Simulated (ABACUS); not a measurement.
# NaHg2 (P6/mmm) in ABACUS: equation of state

Aim: energy against volume of NaHg2 in PBE, for its equilibrium volume and stiffness.

All numbers are computed with ABACUS 3.10.1; they aren't measurements. Logs are shortened: lines on timing, memory, paths and dates and some standing lists are left out, and cuts for length are marked.

## 1. Starting point

It takes space group P6/mmm (No. 191, hexagonal). Conventional cell: a = 5.029 Å, b = 5.029 Å, c = 3.230 Å, α = 90.00°, β = 90.00°, γ = 120.00°. Around Hg (site symmetry -6m2) lie 5 Hg at 2.90 to 3.23 Å and 6 Na at 3.32 Å. Na (site symmetry 6/mmm) is surrounded by 2 Na at 3.23 Å and 12 Hg at 3.32 Å.

## 2. Equation of state, PBE, 22.17 Å³/atom (volume scaled by 0.94)

INPUT reads:

```
INPUT_PARAMETERS
suffix              NaHg2
calculation         scf
basis_type          pw
pseudo_dir          ./
symmetry            1
dft_functional      pbe
ecutwfc             89
pseudo_rcut         10
nspin               1
nbands              30
ks_solver           dav
smearing_method     fd
smearing_sigma      0.00367493
scf_thr             1e-08
scf_nmax            100
mixing_type         broyden
mixing_beta         0.7
cal_force           1
cal_stress          1
kpar                4
```

STRU reads:

```
ATOMIC_SPECIES
Hg 200.5920 Hg.upf
Na 22.9898 Na.upf

LATTICE_CONSTANT
1.8897261246

LATTICE_VECTORS
4.9263385407 0.0000000000 0.0000000000
-2.4631692704 4.2663343239 0.0000000000
0.0000000000 0.0000000000 3.1644549656

ATOMIC_POSITIONS
Direct

Hg
0.0
2
0.6666666667 0.3333333333 0.5000000000 1 1 1
0.3333333333 0.6666666667 0.5000000000 1 1 1

Na
0.0
1
0.0000000000 0.0000000000 0.0000000000 1 1 1
```

KPT reads:

```
K_POINTS
0
Gamma
6 6 8 0 0 0
```

Potentials or basis: PseudoDojo NC SR 0.4.1 PBE standard, plane waves.

Command:

```bash
OMP_NUM_THREADS=1 mpirun -np 4 abacus > log
```

running log:

```text
ABACUS v3.10.1

               Atomic-orbital Based Ab-initio Computation at UStc

 ------------------------------------------------------------------------------------

 READING GENERAL INFORMATION
                           global_out_dir = OUT.NaHg2/
                           global_in_card = INPUT
                               pseudo_dir = ./
                              orbital_dir =
                                    DSIZE = 4
                                    GSIZE = 1

 READING UNITCELL INFORMATION
                                    ntype = 2
                  lattice constant (Bohr) = 1.88973
              lattice constant (Angstrom) = 1

 READING ATOM TYPE 1
                               atom label = Hg
                      L=0, number of zeta = 1
                      L=1, number of zeta = 1
                      L=2, number of zeta = 1
             number of atom for this type = 2

 READING ATOM TYPE 2
                               atom label = Na
                      L=0, number of zeta = 1
                      L=1, number of zeta = 1
                      L=2, number of zeta = 1
             number of atom for this type = 1

                        TOTAL ATOM NUMBER = 3
DIRECT COORDINATES
    atom                   x                   y                   z     mag                  vx                  vy                  vz
taud_Hg1            0.6666666667        0.3333333333        0.5000000000  0.0000        0.0000000000        0.0000000000        0.0000000000
taud_Hg2            0.3333333333        0.6666666667        0.5000000000  0.0000        0.0000000000        0.0000000000        0.0000000000
taud_Na1            0.0000000000        0.0000000000        0.0000000000  0.0000        0.0000000000        0.0000000000        0.0000000000

                          Volume (Bohr^3) = 448.823
                             Volume (A^3) = 66.5086

 Lattice vectors: (Cartesian coordinate: in unit of a_0)
             +4.92634                  +0                  +0
             -2.46317            +4.26633                  +0
                   +0                  +0            +3.16445
 Reciprocal vectors: (Cartesian coordinate: in unit of 2 pi/a_0)
            +0.202991           +0.117197                  -0
                   -0           +0.234393                  -0
                   +0                  -0            +0.31601
 The esolver type has been set to : ksdft_pw

                PAO radial cut off (Bohr) = 10

 Read in pseudopotential file is Hg.upf
                     pseudopotential type = NC
          exchange-correlation functional = PBE
                 nonlocal core correction = 1
                        valence electrons = 20
                                     lmax = 3
                           number of zeta = 4
                     number of projectors = 7
                           L of projector = 0
                           L of projector = 0
                           L of projector = 1
                           L of projector = 1
                           L of projector = 2
                           L of projector = 2
                           L of projector = 3
                PAO radial cut off (Bohr) = 10

 Read in pseudopotential file is Na.upf
                     pseudopotential type = NC
          exchange-correlation functional = PBE
                 nonlocal core correction = 0
                        valence electrons = 9
                                     lmax = 1
                           number of zeta = 3
                     number of projectors = 4
                           L of projector = 0
                           L of projector = 0
                           L of projector = 1
                           L of projector = 1
     initial pseudo atomic orbital number = 25

 SETUP THE ELECTRONS NUMBER
            electron number of element Hg = 20
      total electron number of element Hg = 40
            electron number of element Na = 9
      total electron number of element Na = 9
            AUTOSET number of electrons:  = 49
                           occupied bands = 25
                                   NBANDS = 30
                                   NLOCAL = 27

%%%%%%%%%%%%%%%%%%%%%%%%%%%%%%%%%%%%%%%%%%%%%%%%%%%%%%%%%%%%%%%%%%%%%%%%%%%%%%%%%%%%%%%%%%%%%%%%%%%%%%%%%%
 Warning: the number of valence electrons in pseudopotential > 12 for Hg: [Xe] 4f14 5d10 6s2
 Warning: the number of valence electrons in pseudopotential > 1 for Na: [Ne] 3s1
 Pseudopotentials with additional electrons can yield (more) accurate outcomes, but may be less efficient.
 If you're confident that your chosen pseudopotential is appropriate, you can safely ignore this warning.
%%%%%%%%%%%%%%%%%%%%%%%%%%%%%%%%%%%%%%%%%%%%%%%%%%%%%%%%%%%%%%%%%%%%%%%%%%%%%%%%%%%%%%%%%%%%%%%%%%%%%%%%%%

 SETUP THE PLANE WAVE BASIS
 energy cutoff for charge/potential (unit:Ry) = 356
            fft grid for charge/potential = [ 60, 60, 36 ]
                        fft grid division = [ 1, 1, 1 ]
        big fft grid for charge/potential = [ 60, 60, 36 ]
                                     nbxx = 129600
                                     nrxx = 129600

 SETUP PLANE WAVES FOR CHARGE/POTENTIAL
                    number of plane waves = 50837
                         number of sticks = 2107

 PARALLEL PW FOR CHARGE/POTENTIAL
     PROC   COLUMNS(POT)             PW
        1           2107          50837
[... 68 lines left out ...]
                       right hand lattice = 1
(for k-lattice: )
                             BRAVAIS TYPE = 4
                     BRAVAIS LATTICE NAME = 04. Hexagonal cell
                                    ibrav = 4
                       right hand lattice = 1
                        ROTATION MATRICES = 24
                               nkstot_ibz = 35
K-POINTS REDUCTION ACCORDING TO SYMMETRY
     IBZ    DIRECT_X    DIRECT_Y    DIRECT_Z  WEIGHT  ibz2bz
       1  0.00000000  0.00000000  0.00000000  0.0035       0
       2 -0.16666667  0.16666667  0.00000000  0.0208       1
       3 -0.33333333  0.33333333  0.00000000  0.0208       2
       4  0.50000000  0.50000000  0.00000000  0.0104       3
       5 -0.16666667  0.33333333  0.00000000  0.0208       7
       6  0.50000000  0.33333333  0.00000000  0.0417       8
[... 22 lines left out ...]
      29  0.00000000  0.00000000  0.50000000  0.0035     144
      30 -0.16666667  0.16666667  0.50000000  0.0208     145
[... 5 further k points ...]

                               nkstot now = 35
[... K-POINTS DIRECT COORDINATES: 35 rows ...]

           k-point number in this process = 9
       minimum distributed K point number = 8
[... stars of the k points ...]

[... K-POINTS CARTESIAN COORDINATES: 9 rows ...]

[... K-POINTS DIRECT COORDINATES: 9 rows ...]

 SETUP PLANE WAVES FOR WAVE FUNCTIONS
     energy cutoff for wavefunc (unit:Ry) = 89
              fft grid for wave functions = [ 60, 60, 36 ]
                    number of plane waves = 7837
                         number of sticks = 595

 PARALLEL PW FOR WAVE FUNCTIONS
     PROC   COLUMNS(POT)             PW
        1            595           7837
 --------------- sum -------------------
        1            595           7837

 SETUP NONLOCAL PSEUDOPOTENTIALS IN PLANE WAVE BASIS
 Hg non-local projectors:
 projector 1 L=0
 projector 2 L=0
 projector 3 L=1
 projector 4 L=1
 projector 5 L=2
 projector 6 L=2
 projector 7 L=3
 Na non-local projectors:
 projector 1 L=0
 projector 2 L=0
 projector 3 L=1
 projector 4 L=1
      TOTAL NUMBER OF NONLOCAL PROJECTORS = 58

 Init Non-Local PseudoPotential table :
 Init Non-Local-Pseudopotential done.

                                     npwx = 6365

 Make real space PAO into reciprocal space.
       max mesh points in Pseudopotential = 1001
     dq(describe PAO in reciprocal space) = 0.01
                                    max q = 1136

 number of pseudo atomic orbitals for Hg is 4
WARNING: norm of atomic wavefunction # 4 of atomic type Hg is 0.999982, renormalized

 number of pseudo atomic orbitals for Na is 3
WARNING: norm of atomic wavefunction # 3 of atomic type Na is 0.996862, renormalized

 -------------------------------------------
 SELF-CONSISTENT
 -------------------------------------------
                                 init_chg = atomic

 PW ALGORITHM --------------- ION=   1  ELEC=   1--------------------------------

 Notice: Threshold on eigenvalues was too large.
 hsover_error=0.49 > DRHO=0.0510228
 Origin diag ethr = 0.01
 New diag ethr = 0.000104128

 Density error is 0.0530889425493
                          Error Threshold = 0.000104128115707
----------------------------------------------------------
     Energy           Rydberg                 eV
----------------------------------------------------------
 E_KohnSham     -757.9353469835      -10312.2394345828
 E_Harris       -763.1095488854      -10382.6380630506
 E_Fermi        0.9236864866         12.5673993829
----------------------------------------------------------
[... 51 lines left out ...]
 Density error is 3.00587572487e-09
                          Error Threshold = 9.38737158659e-10
----------------------------------------------------------
     Energy           Rydberg                 eV
----------------------------------------------------------
 E_KohnSham     -757.9520973934      -10312.4673356011
 E_KS(sigma->0) -757.9519529743      -10312.4653706779
 E_Harris       -757.9525242373      -10312.4731431106
 E_band         -76.5923763819       -1042.0927421539
 E_one_elec     -382.9386363379      -5210.1474385454
 E_Hartree      202.6770544539       2757.5627944300
 E_xc           -124.2501242618      -1690.5096671683
 E_Ewald        -453.4401024094      -6169.3690944710
 E_entropy(-TS) -0.0002888383        -0.0039298464
 E_descf        0.0000000000         0.0000000000
 E_exx          0.0000000000         0.0000000000
 E_Fermi        0.9100005919         12.3811932338
----------------------------------------------------------

 charge density convergence is achieved
 final etot is -10312.467336 eV
 EFERMI = 12.381193234 eV

 STATE ENERGY(eV) AND OCCUPATIONS    NSPIN == 1
 1/9 kpoint (Cartesian) = 0.0000 0.0000 0.0000 (6365 pws)
       1       -103.235     0.00694444
       2       -103.230     0.00694444
       3       -51.5897     0.00694444
       4       -51.5897     0.00694444
       5       -51.5254     0.00694444
       6       -51.5254     0.00694444
[... 182 lines left out ...]
      29        21.8163    9.30809e-84
      30        22.1504    1.16654e-86

[... levels at 3 further k points ...]

------------------------------------------------------------------------------------------
 TOTAL-FORCE (eV/Angstrom)
------------------------------------------------------------------------------------------
                       Hg1         0.0000000000         0.0000000000         0.0000000000
                       Hg2         0.0000000000         0.0000000000         0.0000000000
                       Na1         0.0000000000         0.0000000000         0.0000000000
------------------------------------------------------------------------------------------

----------------------------------------------------------------
 TOTAL-STRESS (KBAR)
----------------------------------------------------------------
        59.4445343612         0.0000000007        -0.0000000000
         0.0000000007        59.4445343609         0.0000000000
        -0.0000000000         0.0000000000        42.8636318944
----------------------------------------------------------------
 TOTAL-PRESSURE: 53.917567 KBAR

 --------------------------------------------
 !FINAL_ETOT_IS -10312.4673356010935095 eV
 --------------------------------------------
```

It took 34 s on 4 MPI ranks of Intel Xeon Platinum 8259CL at 2.50GHz (Skylake/Cascade Lake), shared host; peak memory 0.64 GiB.

Results:

| Quantity | Value |
| --- | --- |
| Free energy | -10312.4673 eV |
| Pressure | 5.4 GPa |
| Band gap on the k mesh | none (metal or under the smearing width) |

## 3. Equation of state, PBE, 22.64 Å³/atom (volume scaled by 0.96)

INPUT is that of step 2.

STRU: that of step 2 with these lines changed.

```diff
@@ -8,5 +8,5 @@
 LATTICE_VECTORS
-4.9263385407 0.0000000000 0.0000000000
--2.4631692704 4.2663343239 0.0000000000
-0.0000000000 0.0000000000 3.1644549656
+4.9610322087 0.0000000000 0.0000000000
+-2.4805161044 4.2963799217 0.0000000000
+0.0000000000 0.0000000000 3.1867405940
```

KPT is that of step 2.

Potentials or basis: PseudoDojo NC SR 0.4.1 PBE standard, plane waves.

Command:

```bash
OMP_NUM_THREADS=1 mpirun -np 4 abacus > log
```

Run time: 37 s. Hardware: 4 MPI ranks of Intel Xeon Platinum 8259CL at 2.50GHz (Skylake/Cascade Lake), shared host; peak memory 0.68 GiB.

Results (log left out):

* Free energy: -10312.5100 eV
* Pressure: 4.3 GPa
* Band gap on the k mesh: none (metal or under the smearing width)

## 4. Equation of state, PBE, 23.11 Å³/atom (volume scaled by 0.98)

INPUT is that of step 3.

STRU: that of step 3 with these lines changed.

```diff
@@ -8,5 +8,5 @@
 LATTICE_VECTORS
-4.9610322087 0.0000000000 0.0000000000
--2.4805161044 4.2963799217 0.0000000000
-0.0000000000 0.0000000000 3.1867405940
+4.9952473052 0.0000000000 0.0000000000
+-2.4976236526 4.3260110644 0.0000000000
+0.0000000000 0.0000000000 3.2087188098
```

KPT is that of step 3.

Command:

```bash
OMP_NUM_THREADS=1 mpirun -np 4 abacus > log
```

Run time: 37 s. Hardware: 4 MPI ranks of Intel Xeon Platinum 8259CL at 2.50GHz (Skylake/Cascade Lake), shared host; peak memory 0.68 GiB.

Results (log left out):

* Free energy: -10312.5438 eV
* Pressure: 3.4 GPa
* Band gap on the k mesh: none (metal or under the smearing width)

## 5. Equation of state, PBE, 23.58 Å³/atom

INPUT is that of step 4.

STRU: that of step 4 with these lines changed.

```diff
@@ -8,5 +8,5 @@
 LATTICE_VECTORS
-4.9952473052 0.0000000000 0.0000000000
--2.4976236526 4.3260110644 0.0000000000
-0.0000000000 0.0000000000 3.2087188098
+5.0290000000 0.0000000000 0.0000000000
+-2.5145000000 4.3552417556 0.0000000000
+0.0000000000 0.0000000000 3.2304000000
```

KPT is that of step 4.

Command:

```bash
OMP_NUM_THREADS=1 mpirun -np 4 abacus > log
```

Wall time 37 s (4 MPI ranks of Intel Xeon Platinum 8259CL at 2.50GHz (Skylake/Cascade Lake), shared host); peak memory 0.68 GiB.

It converged, with:

- Free energy: -10312.5701 eV
- Pressure: 2.6 GPa
- Band gap on the k mesh: none (metal or under the smearing width)

(Part 1 of 2 ends here.)
